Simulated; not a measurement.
Here is an input file for TlNO2, space group P1. Write the same calculation for the Python package.

```yaml
crystal:
  lattice:
    - [3.840657, 0.0, 0.0]
    - [0.17404, 4.288925, 0.0]
    - [0.386197, 0.753287, 4.57689]
  atoms:
    - { symbol: Tl, position: [0.984483, 0.978217, 0.028119] }
    - { symbol: "N", position: [0.477942, 0.432384, 0.568638] }
    - { symbol: O, position: [0.392706, 0.414313, 0.313279] }
    - { symbol: O, position: [0.644871, 0.675085, 0.589963] }
basis:
  ecutwfc: 489.8049524278
kpoints:
  mp_grid: { grid: [4, 3, 3] }
hamiltonian:
  xc: pbesol
scf:
  max_iter: 60
  convergence: { dr2_threshold: 1.0e-05 }
  occupations: { method: fermi_dirac, width: 0.01 }
output:
  forces: true
```

On the command line:
```console
$ dft run input.yaml --threads 1 --pin off --max-ram 3072MiB --backend cpu --events-out ev --progress --plain --runs-dir out
Warning: scf.convergence.dr2_threshold = 1e-5 eV is looser than this run's default, which is 1e-7 eV or tighter. The error in the forces grows as the threshold's square root, so leave the key out unless less accurate forces are enough
Engine: dft, aarch64-unknown-linux-gnu
Pseudopotentials: kind: paw
Pseudopotential: Tl, paw, valence charge 13, recommended cutoff 420 eV (normal), Tl.paw
Pseudopotential: N, paw, valence charge 5, recommended cutoff 420 eV (normal), N.paw
Pseudopotential: O, paw, valence charge 6, recommended cutoff 420 eV (normal), O.paw
Functional definition: PBEsol
  exchange = pbesol_x
  correlation = pbesol_c
Crystal: 4 atoms, lattice volume = 75.392 Å³
Basis set: ecut = 489.8049524278 eV, 1869 PW (Γ), exchange–correlation on 60×64×72 points (8 copies of the dense FFT grid, shifted against one another)
Bands: 19, of which v1, the nominal top of the filled ones, is band 15 counted from 1 (14 counted from 0)
Symmetry: 1 space group operations
Space group: P1 (ITA 1), of the structure as read, at distance tolerance 4.2e-5 Å
k-points: 19 of 36 (time reversal used)
Non-local potential: Tl, projectors of the file, l = 0: 2, l = 1: 2, l = 2: 2, l = 3: 1
Non-local potential: N, projectors of the file, l = 0: 2, l = 1: 2, l = 2: 1
Non-local potential: O, projectors of the file, l = 0: 2, l = 1: 2, l = 2: 1
PAW form: soft (Blöchl's): semilocal exchange-correlation on the pseudo side does not see the compensation charge
PAW frozen core: Tl, regenerated for the run's functional, and the local potential with it (the file was generated under x = pbe(κ = 0.804, μ = 0.2195149727645171), c = pbe(β = 0.06672455060314922))
PAW frozen core: N, regenerated for the run's functional, and the local potential with it (the file was generated under x = pbe(κ = 0.804, μ = 0.2195149727645171), c = pbe(β = 0.06672455060314922))
PAW frozen core: O, regenerated for the run's functional, and the local potential with it (the file was generated under x = pbe(κ = 0.804, μ = 0.2195149727645171), c = pbe(β = 0.06672455060314922))
PAW one-centre angular grid: Tl, 590 points (default); XC on 64 Gauss nodes
PAW one-centre angular grid: N, 110 points (default); XC on 64 Gauss nodes
PAW one-centre angular grid: O, 110 points (default); XC on 64 Gauss nodes
Initial density: superposition of atomic densities (neutral atoms: chi_scale 0, normalization atom), corrected by the library's trained network
Initial wavefunctions: pseudopotential atomic-orbital guess
Functional: x = pbesol(κ = 0.804, μ = 0.12345679012345678), c = pbesol(β = 0.046)
SCF iter   1: F=—  HF=-12792.420021 eV  |F-HF|=—  |Δ(HF+E_count)|=         —  Δρ=9.91e-3  dr2=7.15e-2  ethr=1.77e-3  ⟨swp⟩=6.7  Hψ=1789  notcnv=0
preconditioner: auto → Resta (q_TF=auto, 2.340 Å⁻¹)  ε∞=4.7  [insulator: Δε(μ)=1.602 eV  Ē_g=11.840 eV  σ=0.010 eV  W_gap=1.00  n_scr=18 (ndim 8)  ℏωp=22.6 eV  f_vac=0.065  D(μ)=0.00/eV (n_scr^D=0)  ε∞_Penn≈4.7]
SCF iter   2: F=—  HF=-12792.402967 eV  |F-HF|=—  |Δ(HF+E_count)|=   1.71e-2  Δρ=2.51e-3  dr2=4.89e-3  ethr=2.38e-4  ⟨swp⟩=2.8  Hψ=840  notcnv=0
SCF iter   3: F=—  HF=-12792.402593 eV  |F-HF|=—  |Δ(HF+E_count)|=   3.74e-4  Δρ=1.27e-3  dr2=1.19e-3  ethr=1.63e-5  ⟨swp⟩=2.0  Hψ=708  notcnv=0
SCF iter   4: F=—  HF=-12792.402631 eV  |F-HF|=—  |Δ(HF+E_count)|=   3.88e-5  Δρ=6.46e-4  dr2=2.79e-4  ethr=3.95e-6  ⟨swp⟩=2.0  Hψ=682  notcnv=0
SCF iter   5: F=—  HF=-12792.402716 eV  |F-HF|=—  |Δ(HF+E_count)|=   8.42e-5  Δρ=3.65e-4  dr2=9.09e-5  ethr=9.31e-7  ⟨swp⟩=2.0  Hψ=705  notcnv=0
SCF iter   6: F=-12792.402718 eV  HF=-12792.402713 eV  |F-HF|=5.20e-6  |Δ(HF+E_count)|=   2.68e-6  Δρ=1.21e-4  dr2=8.13e-6  ethr=3.33e-8  ⟨swp⟩=3.0  Hψ=1515  notcnv=0
SCF 1 converged in 6 iterations: F = -12792.402718 eV  dr2 = 8.13e-6
  greatest PAW one-centre occupation: 0.968 electrons in one spin orbital (limit 2), on the Tl atom at site 0 (counted from 0), in its partial waves of l = 2
SCF converged after 6 iterations
Free energy (F): -12792.402718 eV
Harris-Foulkes:  -12792.402713 eV  (|F-HF|=5.20e-6)
Internal energy: -12792.402718 eV  (E = F + TS)
E sigma→0 (E₀):  -12792.402718 eV
Fermi energy:    4.696422 eV
--- Per-component energies (eV) ---
  E_band       = -154.185546
  E_kinetic    = 802.485773
  E_local      = -2256.366405  (includes V_loc(G=0)·N_el)
  E_nonlocal   = 463.759930
  E_hartree    = 796.564171
  E_xc         = -429.415846
  E_vxc        = -398.407156  (∫ρ·V_xc dr)
  E_paw        = -10440.864200  (= ΣΔE_a)
  E_vpaw       = -358.796308  (= ΣTr[D̂ρ^β])
  E_aug_tail   = 0.002353  (compensation charges beyond the density's cutoff)
  E_ewald      = -1728.705435
  E_core_change = 0.136940  (= ΣΔE_core)
  E_smearing   = -0.000000  (= −TS)
  E_closure    = -0.000000  (closes the sum)
  Σ components = -12792.402718   (vs F -12792.402718, Δ=0.00e0)
--- Forces (eV/Å), atoms counted from 1 ---
  atom   1  Tl    -0.03300515    -0.07497604     0.13311027
  atom   2  N      0.18770622     0.49119900    -0.70770834
  atom   3  O      0.30779790     0.24852166     0.70101454
  atom   4  O     -0.46310953    -0.66519455    -0.12851893
  max |Σ_I F_I| component: 2.10e-3 eV/Å
```

Script `scf_tlno2.py`:
```python
import dft as az
import pandas as pd


def main() -> None:
    tlno2 = (
        az.Lattice.of([3.840657, 0.0, 0.0], [0.17404, 4.288925, 0.0], [0.386197, 0.753287, 4.57689])
        .atom("Tl", [0.984483, 0.978217, 0.028119])
        .atom("N", [0.477942, 0.432384, 0.568638])
        .atom("O", [0.392706, 0.414313, 0.313279])
        .atom("O", [0.644871, 0.675085, 0.589963])
    )

    base = tlno2.calculation()
    base = base.basis(18 * az.Ha)
    base = base.kpoints(4, 3, 3)
    base = base.occupations("fermi_dirac", width=0.01)
    base = base.functional("pbesol").scf(tolerance=1e-05, max_iterations=60)
    base = base.forces()
    out = base.run(threads=1)
    r = out.report

    print("%-22s %14.5f eV" % ("F = E - TS", r["free_energy_ev"]))
    print("%-22s %14.5f eV" % ("E", r["internal_energy_ev"]))
    print("%-22s %14.5f eV" % ("Harris-Foulkes", r["harris_foulkes_ev"]))
    print("%-22s %14.5f eV" % ("Fermi level", r["fermi_energy_ev"]))

    used = r["setup"]
    print("cutoffs (eV):", used["ecut_ev"], used["ecutrho_ev"], " FFT grid:", used["fft_dense"])
    print("cell volume {:.3f} A^3, {} symmetry operations".format(used["cell_volume_ang3"], used["n_sym_ops"]))

    table = pd.DataFrame(r["forces_ev_ang"], columns=["fx", "fy", "fz"])
    table.insert(0, "atom", [site["symbol"] for site in r["lattice"]["sites"]])
    print(table.round(4).to_string())


if __name__ == "__main__":
    main()
```

```console
$ python scf_tlno2.py
DeckWarning: scf.convergence.dr2_threshold = 1e-5 eV is looser than this run's default, which is 1e-7 eV or tighter. The error in the forces grows as the threshold's square root, so leave the key out unless less accurate forces are enough
F = E - TS               -12792.40272 eV
E                        -12792.40272 eV
Harris-Foulkes           -12792.40271 eV
Fermi level                   4.69642 eV
cutoffs (eV): 489.804952427784 1959.219809711136  FFT grid: [30, 32, 36]
cell volume 75.392 A^3, 1 symmetry operations
  atom      fx      fy      fz
0   Tl -0.0330 -0.0750  0.1331
1    N  0.1877  0.4912 -0.7077
2    O  0.3078  0.2485  0.7010
3    O -0.4631 -0.6652 -0.1285
```
(Warnings from the package without file and line.)

Caveats:
- These settings explore the input space; cutoff and mesh may be short of convergence.
- The zero of the levels is a convention of the potentials, so an absolute Fermi energy is no work function.
- In a crystal with a gap the Fermi level's place inside it depends on smearing and mesh.
- Spin-orbit coupling, which matters for elements this heavy, is left out.
- The structure comes from a database of computed cells and needn't be a stable or known phase.

(Lines on the test bed's own set-up are left out of the output.)

Cost: 3 timed runs behind this (inputs of 4 atoms) needed 3.8 to 4.7 s of wall time each, on one thread (processor not recorded). The program was a development build.
